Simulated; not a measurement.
The system is ScTe.

```xyz
4
Lattice="4.1220 0.0000 0.0000 -2.0610 3.5698 0.0000 0.0000 0.0000 6.7350" Properties=species:S:1:pos:R:3 pbc="T T T"
Te    2.0610    1.1899    5.0513
Te    0.0000    2.3798    1.6838
Sc    0.0000    0.0000    3.3675
Sc    0.0000    0.0000    0.0000
```

* Program: an electronic-structure code
* Task: single point
* Functional: PBE
* Potentials or basis: all-electron LAPW, scalar-relativistic
* Cutoff: 213 eV (chosen from the basis error)
* Basis error allowed: 0.001 eV/atom
* k mesh: 8 × 8 × 4
* Occupations: fermi-dirac, width 0.05 eV
* Spin: no spin polarisation

On this cell: pressure 2.9 GPa; largest force under 0.003 eV/Å; band gap on the k mesh none (metal or under the smearing width).

The same run follows on a disturbed copy (atoms moved at random, drawn with an rms of 0.05 Å):

```xyz
4
Lattice="4.1220 0.0000 0.0000 -2.0610 3.5698 0.0000 0.0000 0.0000 6.7350" Properties=species:S:1:pos:R:3 pbc="T T T"
Te    2.0441    1.1818    5.0879
Te    0.0089    2.3777    1.6862
Sc    0.0268   -0.0281    3.3231
Sc    0.0116    0.0561    0.0201
```

Problem. What changes?

Solution. The energy (extrapolated to zero smearing) moves by +9.6 meV/atom; pressure 3.1 GPa; largest force 0.532 eV/Å; band gap on the k mesh none (metal or under the smearing width).

Forces on the atoms (eV/Å):
```
Te   0.219  0.148 -0.332
Te   0.051  0.098 -0.003
Sc  -0.171  0.170  0.474
Sc  -0.099 -0.417 -0.140
```

Stress tensor (GPa, compression positive):
```
 2.63  0.19 -0.13
 0.19  2.44  0.11
-0.13  0.11  4.25
```

Of two timed runs behind this (PBE single point; inputs of 4 atoms), the shorter needed 24 s of wall time and the longer 2.8 min, on 2 threads of Intel Xeon at 2.5 GHz (Skylake/Cascade Lake). Launch command: `dft run input.yaml --threads 2 --pin off --max-ram 6144MiB --backend cpu --events-out ev --progress --plain --runs-dir out`. The hosts were shared, so the times are rough. The program was a development build.
